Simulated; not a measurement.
The system is ScGa3.

```
CELL_PARAMETERS angstrom
4.09500 0.00000 0.00000
0.00000 4.09500 0.00000
0.00000 0.00000 4.09500
ATOMIC_POSITIONS crystal
Ga 0.50000 0.50000 0.00000
Ga 0.50000 0.00000 0.50000
Ga 0.00000 0.50000 0.50000
Sc 0.00000 0.00000 0.00000
```

| Property | Result |
| --- | --- |
| Program | unnamed code |
| Task | relaxation of cell and atoms |
| Functional | RPBE |
| Potentials or basis | built-in PAW |
| Cutoff | 420 eV (not typed: the program's choice for these potentials) |
| k mesh | 7 × 7 × 7 |
| Occupations | fermi-dirac, width 0.05 eV |
| Spin | no spin polarisation |

At the start: volume 17.17 Å³/atom.

Question: Where does the relaxation end?

Answer: It ends after 5 steps and the volume is 18.19 Å³/atom (+6.0 %); space group Pm-3m (No. 221, to 0.05 Å).

Step by step:
| step | energy change (eV) | largest force (eV/Å) | volume (Å³) |
| --- | --- | --- | --- |
| 1 | 0.0000 | 0.0000 | 68.67 |
| 2 | -0.0412 | 0.0000 | 74.03 |
| 3 | -0.0457 | 0.0000 | 72.85 |
| 4 | -0.0458 | 0.0000 | 72.77 |
| 5 | -0.0474 | 0.0000 | 72.77 |

Final structure:
```yaml
crystal:
  lattice:
    - [4.17491, 0.00000, 0.00000]
    - [0.00000, 4.17491, 0.00000]
    - [0.00000, 0.00000, 4.17491]
  atoms:
    - { symbol: Ga, position: [0.50000, 0.50000, 0.00000] }
    - { symbol: Ga, position: [0.50000, 0.00000, 0.50000] }
    - { symbol: Ga, position: [0.00000, 0.50000, 0.50000] }
    - { symbol: Sc, position: [0.00000, 0.00000, 0.00000] }
```

Caveat: the plane-wave basis is chosen anew once the cell has moved, so the energies of steps on either side of that aren't comparable; the PAW data sets come from PBE, with cores solved anew for the run's functional, which leaves a small shift of forces and pressure.

Time and hardware: the RPBE cell relaxation behind this (4 atoms in its input) took 3.8 s (wall time) on 2 threads of Intel Xeon 6975P-C (Granite Rapids), with a peak memory of 0.43 GiB. The command was `dft run input.yaml --threads 2 --pin off --max-ram 5632MiB --backend cpu --events-out ev --progress --plain --runs-dir out`. The host was shared with other jobs. The program was a development build.
